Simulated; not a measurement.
Single points with r2SCAN, PAW, spin-restricted, at the geometries given.

Question: Rank them by pressure, from most stretched to most compressed.
A.
In2Au (500 eV, 9×9×9 mesh on the cell that ran, as a rule the primitive one, fermi-dirac 0.1 eV)
```
Au In
1.0
     0.00000    3.24809    3.24809
     3.24809    0.00000    3.24809
     3.24809    3.24809    0.00000
Au In
1 2
Direct
  0.00000 0.00000 0.00000
  0.25000 0.25000 0.25000
  0.75000 0.75000 0.75000
```
B.
CaZn2As2 (500 eV, 7×7×4 mesh on the cell that ran, as a rule the primitive one, fermi-dirac 0.1 eV)
```cif
data_structure
_symmetry_space_group_name_H-M 'P-3m1'
_symmetry_Int_Tables_number 164
_cell_length_a 4.1602
_cell_length_b 4.1602
_cell_length_c 7.0070
_cell_angle_alpha 90.000
_cell_angle_beta 90.000
_cell_angle_gamma 120.000
_cell_volume 105.02
loop_
_atom_site_label
_atom_site_type_symbol
_atom_site_symmetry_multiplicity
_atom_site_Wyckoff_symbol
_atom_site_fract_x
_atom_site_fract_y
_atom_site_fract_z
_atom_site_occupancy
As1 As 2 d 0.33333 0.66667 0.25830 1
Ca1 Ca 1 a 0.00000 0.00000 0.00000 1
Zn1 Zn 2 d 0.33333 0.66667 0.63030 1
```
C.
HfGa2 (500 eV, 10×10×8 mesh on the cell that ran, as a rule the primitive one, fermi-dirac 0.1 eV)
Space group P6/mmm (No. 191). a = 3.771 Å, b = 3.771 Å, c = 4.180 Å, α = 90.00°, β = 90.00°, γ = 120.00°
```csv
atom,site,symmetry,x,y,z
Hf,1a,6/mmm,0.0000,0.0000,0.0000
Ga,2d,-6m2,0.3333,0.6667,0.5000
```

Answer: B (-0.7 GPa), A (2.7 GPa), C (9.5 GPa).

Origins: HfGa2, a known structure type with other elements, at an estimated volume; CaZn2As2, a database entry at a rescaled volume; In2Au, a known structure type with other elements, at an estimated volume.

Time and hardware: 3 timed runs behind this (inputs of 3 to 5 atoms) needed 24 to 77 s of wall time each, on one thread (processor not recorded). The program was a development build.
